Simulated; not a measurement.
## Ionic part of the dielectric constant of AlAs at 8 GPa, mode by mode

Method: DFT LDA, scalar-relativistic, plane waves, PAW. Settings: 420 eV plane-wave cutoff, Γ-centred 12×12×4 mesh, fixed occupations. No spin polarisation. Phonons by linear response, acoustic sum rule imposed.

It takes space group P6_3mc (No. 186, hexagonal). The conventional cell has a = 3.854 Å, b = 3.854 Å, c = 6.347 Å, α = 90.00°, β = 90.00°, γ = 120.00°. Al (site symmetry 3m) is surrounded by 4 As at 2.36 to 2.37 Å. As (site symmetry 3m) is surrounded by 4 Al at 2.36 to 2.37 Å.

Other phases may be more stable at this pressure. The run warned that the force constants aren't converged on this k mesh, so the frequencies and all that is formed from them are rough.

The primitive cell has V = 81.65 Å³ and ε∞,yy = 9.011. Each polar mode adds Δε = (4.92064×10⁷/V)·S/ν² along y, with S its oscillator strength in e²/amu, ν in cm⁻¹ and V in Å³.

Question: From these modes, find each Δε and ε0,yy.
| ν (cm⁻¹) | S_yy (e²/amu) |
| --- | --- |
| 395.0 | 0.4147 |

Answer:
| ν (cm⁻¹) | Δε |
| --- | --- |
| 395.0 | 1.60 |

The sum is 1.602, so ε0,yy = 10.61; the run's tensor has 10.61.

Question: Where do the longitudinal modes lie for a wave vector along y?

Answer: At 429 cm⁻¹. The Lyddane–Sachs–Teller product Π(ν_LO/ν_TO)² = 1.18 matches ε0/ε∞ = 1.18.

This wurtzite form isn't the usual stable structure of the compound at low pressure.

Cost: 1 run of about 6.2 core-minutes, on Arm Neoverse V1 (shared hosts).